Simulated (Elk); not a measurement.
Runs of Elk 11.2.3 (patched build) on TePb. It takes space group Fm-3m (No. 225, cubic). Conventional cell: a = 6.462 Å, b = 6.462 Å, c = 6.462 Å, α = 90.00°, β = 90.00°, γ = 90.00°. Pb (site symmetry m-3m) has 6 Te at 3.23 Å as nearest neighbours. Te (site symmetry m-3m) has 6 Pb at 3.23 Å as nearest neighbours. 

```tsv
task	level	potentials or basis	band path	tasks	muffin-tin radii	gmaxvr	lmaxapw	rgkmax	V0 of scaled cells (Å³/atom)	B0 (GPa)
equation of state	PBE	APW+lo converged	-	-	Pb 2.8, Te 2.6 bohr	20	10	10	35.45	39
equation of state	PBEsol	APW+lo converged	-	-	Te 2.6, Pb 2.8 bohr	20	10	10	33.45	(a)
equation of state	PBE	APW+lo converged	-	-	Te 2.6, Pb 2.8 bohr	20	10	10	35.45	39
equation of state	LDA	APW+lo converged	-	-	Pb 2.8, Te 2.6 bohr	20	10	10	32.48	48
```

Alike in all rows: no spin polarisation; cell as given; k mesh 7 × 7 × 7; smearing fermi-dirac 0.05 eV.

Task: Fill in the values left out.

Result: (a) 45.

Not every run made on this cell is shown here.

Timing: 4 timed runs behind this (inputs of 2 atoms) took 2.2 to 4.3 min of wall time each, on 2 to 4 threads of various Arm Neoverse processors. Among them: LDA equation of state, 2.2 min on 4 threads; PBE single point, 4.3 min on 4 threads. Each time covers all that its run computed. The hosts were shared with other jobs.
